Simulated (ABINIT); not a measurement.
The system is SnS2 (Berndtite-2T).

```xyz
3
Lattice="3.6390 0.0000 0.0000 -1.8195 3.1515 0.0000 0.0000 0.0000 5.8680" Properties=species:S:1:pos:R:3 pbc="T T T"
Sn    0.0000    0.0000    0.0000
S     1.8195    1.0505    4.4010
S     0.0000    2.1010    1.4670
```

Base run:

```yaml
Program: ABINIT 10.8.3 (patched build)
Functional: LDA
Potentials_or_basis: JTH PAW PBE v2.0
Cutoff: 707 eV
k_mesh: 8 × 8 × 5
Occupations: fermi-dirac, width 0.05 eV
Spin: no spin polarisation
```

Its results: band gap on the k mesh 1.28 eV, indirect (least direct gap 1.72 eV); pressure -0.8 GPa; largest force 0.017 eV/Å.

Task: The run is repeated on the same cell with these changes: functional from LDA to PBEsol. What comes out?

Result: Band gap on the k mesh 1.37 eV, indirect (least direct gap 1.85 eV); pressure 1.0 GPa; largest force 0.102 eV/Å.

PBEsol binds less tightly than LDA, so the same cell stands under more pressure.

Caveats: the PAW data sets were made with another functional, which shifts forces and pressure a little; spin-orbit coupling is left out, which moves the levels of the heavy elements; an odd mesh through Γ misses points on the zone boundary, where band edges often lie; this functional lacks dispersion, which binds the layers, so the pressure and a relaxed spacing across them are unreliable (some runs).

Wall-clock times with 3 atoms in the input: LDA single point, 49 s; PBEsol single point, 62 s. They ran on one thread of Arm Neoverse V2. Launch command: `abinit run.abi > log 2>&1`. This isn't a like-for-like benchmark. The hosts were shared, so the times are rough.
